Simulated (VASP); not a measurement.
A run of VASP 6.6.1:

File INCAR:

```
PREC = Accurate
ENCUT = 600
EDIFF = 1E-6
ISMEAR = -1
SIGMA = 0.02
LREAL = False
LASPH = True
NELM = 200
ALGO = Normal
ISIF = 2
LWAVE = False
LCHARG = True
ISPIN = 2
MAGMOM = 5 5 0 0 0 0
LORBIT = 11
LMAXMIX = 4
LDAU = True
LDAUTYPE = 2
LDAUL = 2 -1
LDAUU = 3 0
LDAUJ = 0 0
LDAUPRINT = 1
GGA = PS
LELF = True
LVHAR = True
NBANDS = 33
GGA_COMPAT = False
```

KPOINTS

```
regular mesh
0
Gamma
  5 4 6
```

The input POSCAR:

```
FeS2
1.0
    4.4400000000      0.0000000000      0.0000000000
    0.0000000000      5.3900000000      0.0000000000
    0.0000000000      0.0000000000      3.3700000000
Fe S
2 4
Direct
    0.5000000000      0.5000000000      0.5000000000
    0.0000000000      0.0000000000      0.0000000000
    0.6977623426      0.1200480327      0.5000000000
    0.8022376574      0.6200480327      0.0000000000
    0.3022376574      0.8799519673      0.5000000000
    0.1977623426      0.3799519673      0.0000000000
```

Potentials or basis: VASP PAW PBE potentials, release 64 (Fe, S).

Launch:

```console
$ cat potpaw_PBE.64/Fe/POTCAR potpaw_PBE.64/S/POTCAR > POTCAR
$ mpirun -np 1 vasp_std > vasp.out
```

Hardware: 1 thread of Intel(R) Xeon(R) 6975P-C (Granite Rapids) (shared host).

Estimate the wall time of this run.

Wall time 120 s on 1 thread of Intel(R) Xeon(R) 6975P-C (Granite Rapids) (shared host), peak memory 0.35 GiB. Counts: scf iterations 21, k points 36.
